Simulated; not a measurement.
# CoSi₂: a line through a two-coordinate scan

How does the energy of CoSi2 (Fm-3m, No. 225; 3 atoms in the cell) vary with strain +e along z and -e/2 along x and y, at amplitude of mode 6 (328 cm⁻¹) = −0.082 Å?

Method: DFT PBE, scalar-relativistic, plane waves, PAW.

1 further run of the same task is left out (for a known fault of the program). Runs told in other sessions of the task aren't counted.

### 1 The starting structure

Symmetry: Fm-3m, No. 225, cubic system. Conventional cell: a = 5.360 Å, b = 5.360 Å, c = 5.360 Å, α = 90.00°, β = 90.00°, γ = 90.00°. Co (site symmetry m-3m) is surrounded by 8 Si at 2.32 Å. Around Si (site symmetry -43m) lie 4 Co at 2.32 Å.

As a file:

```cif
data_structure
_symmetry_space_group_name_H-M 'P 1'
_symmetry_Int_Tables_number 1
_cell_length_a 3.7903
_cell_length_b 3.7903
_cell_length_c 3.7903
_cell_angle_alpha 60.000
_cell_angle_beta 60.000
_cell_angle_gamma 60.000
_cell_volume 38.51
loop_
_atom_site_label
_atom_site_type_symbol
_atom_site_fract_x
_atom_site_fract_y
_atom_site_fract_z
_atom_site_occupancy
Co1 Co 0.00000 0.00000 0.00000 1
Si1 Si 0.25000 0.25000 0.25000 1
Si2 Si 0.75000 0.75000 0.75000 1
```

It is the result of an earlier relaxation at this level (volume 12.84 Å³/atom; gap on the mesh: none (metal)).

### 2 What is varied

The energy is mapped over a normal mode and a strain (zone-centre modes of the cell shown) (x along [1 0 0], y along [0 1 0], z along [0 0 1] of the conventional cell).

The axes are (1) amplitude of mode 6 (328 cm⁻¹), largest displacement in the unstrained cell: 9 values from −0.164 Å; (2) strain +e along z and -e/2 along x and y: 7 values from −7.00 %.

Nothing else is relaxed (the pattern is fixed in fractional coordinates). Energies count from the relaxed high-symmetry cell. Points are written as (first, second).

The modes come from a phonon run on the reference cell, made beforehand.

The patterns, per unit of each coordinate (Å):

```
atom     x1     y1      z1
 Co1  0.000  0.000   0.000
 Si2  0.000  0.000   1.000
 Si3  0.000  0.000  -1.000
```

### 3 The run at (−0.082 Å, −7.00 %)

input.yaml reads:

```yaml
crystal:
  lattice:
    - [0.0, 2.7739825456, 2.4925640265]
    - [2.7739825456, 0.0, 2.4925640265]
    - [2.7739825456, 2.7739825456, 0.0]
  atoms:
    - { symbol: Co, position: [0.0, 0.0, 0.0] }
    - { symbol: Si, position: [0.2347024993, 0.2347024993, 0.2652975007] }
    - { symbol: Si, position: [0.7652975007, 0.7652975007, 0.7347024993] }
basis:
  ecutwfc: 520.0
kpoints:
  mp_grid: { grid: [12, 12, 12] }
hamiltonian:
  xc: pbe
  pseudopotentials: { kind: paw, paw: { folder: soft_1 } }
scf:
  occupations: { method: gaussian, width: 0.15 }
output:
  forces: true
  stress: true
  eigenvalues: true
  write_density: true
  write_potential: true
  elf: true
  volumetric_format: npy
```

On the command line:

```console
$ dft run input.yaml --threads 2 --pin off --max-ram 4096MiB --backend cpu --events-out ev --progress --plain --runs-dir out
```

Further runs follow: the other points of the line.

What does the calculation give? Wanted: for each run, strain +e along z and -e/2 along x and y; energy; slope; pressure; largest force on an atom.

**Answer**, as computed:

```
strain +e along z and -e/2 along x and y (%)  step  energy (meV)  slope (meV per %)  pressure (GPa)  largest force on an atom (eV/Å)
                                       −7.00     3           217                −42            3.04                             1.55
                                       −4.67     4           139                −26            1.98                             1.28
                                       −2.33     5            95                −13            1.35                             1.08
                                        0.00     6            76                 −3            1.08                             0.94
                                        2.33     7            78                  5            1.12                             0.84
                                        4.67     8            97                 12            1.46                             0.78
                                        7.00     9           133                 19            2.07                             0.75
```

Energies count from the relaxed high-symmetry cell. Slopes come from the forces (and the stress, where the cell changes), not from differences of energies.

**Reading.** The lowest point computed on the line is at 0.00 %, 76 meV from the zero. Energies and slopes round the minimum, fitted together, put the minimum at 0.920 %, with a curvature of about 3.6 meV per %². The highest point computed, at −7.00 %, lies 141 meV above the lowest. This is one cut through a surface in two coordinates; the map's lowest point lies off it. With the other coordinates free, the energies away from the reference would be the same or lower. Spin polarisation is off in the runs that give these values; a magnetic solution could lie lower.

**Sources of the measured values.**

The structural value is a (111) interlayer distance of 3.088 Å, from a specular synchrotron X-ray scan along the normal of a 100-monolayer epitaxial film on Si(111) [3]. The source finds it slightly smaller than in bulk and attributes the difference to strain [3], so it should not be converted into a cubic lattice parameter. Zero-point motion and thermal expansion lengthen the spacing relative to a static lattice, by roughly 0.3 % at room temperature.

Room-temperature resistivity is 16 μΩ cm for a film of about 110 nm on silicon, sputtered and annealed at 750 °C [1], and 17 μΩ cm for a 105 nm film on Si(111) [2]. Both include defect scattering, which a phonon-limited calculation omits.

Superconducting transitions, all measured resistively, depend strongly on the sample:
- about 1.6 K, the highest value in arc-melted polycrystalline bulk [2];
- 1.54 K, 105 nm film on Si(100) [2];
- 1.15 K, 7 nm film on Si(111) [2];
- 1.09 K and 0.73 K, epitaxial films of 100 and 10 monolayers on Si(111), taken at 10 % of the normal-state resistance [3].

The first two are unusually high against the 1.2–1.4 K commonly quoted for bulk. Within each source the thinner film has the lower transition, but thickness alone does not order the combined set. The thinnest films are poor tests of a bulk electron–phonon calculation.

Sources

[1] "Thermal Transport Across Metal Silicide-Silicon Interfaces: An Experimental Comparison between Epitaxial and Non-epitaxial Interfaces" (2016, arXiv:1609.01776)
[2] "Electronic conduction and superconducting properties of CoSi$_2$ films on silicon--an unconventional superconductor with technological potential" (2024, arXiv:2401.17601)
[3] "Growth, Electronic Structure and Superconductivity of Ultrathin Epitaxial CoSi2 Films" (2021, arXiv:2101.08437)

Cost: 9 timed runs behind this (inputs of 3 atoms) took 13 s to 7.1 min of wall time each (median 13 s), on 2 threads of Arm Neoverse N1. Among them: PBE single point (7 runs), 13 to 17 s each; PBE cell relaxation, 19 s. This isn't a like-for-like benchmark. The hosts were shared, so the times are rough. The program was a development build.
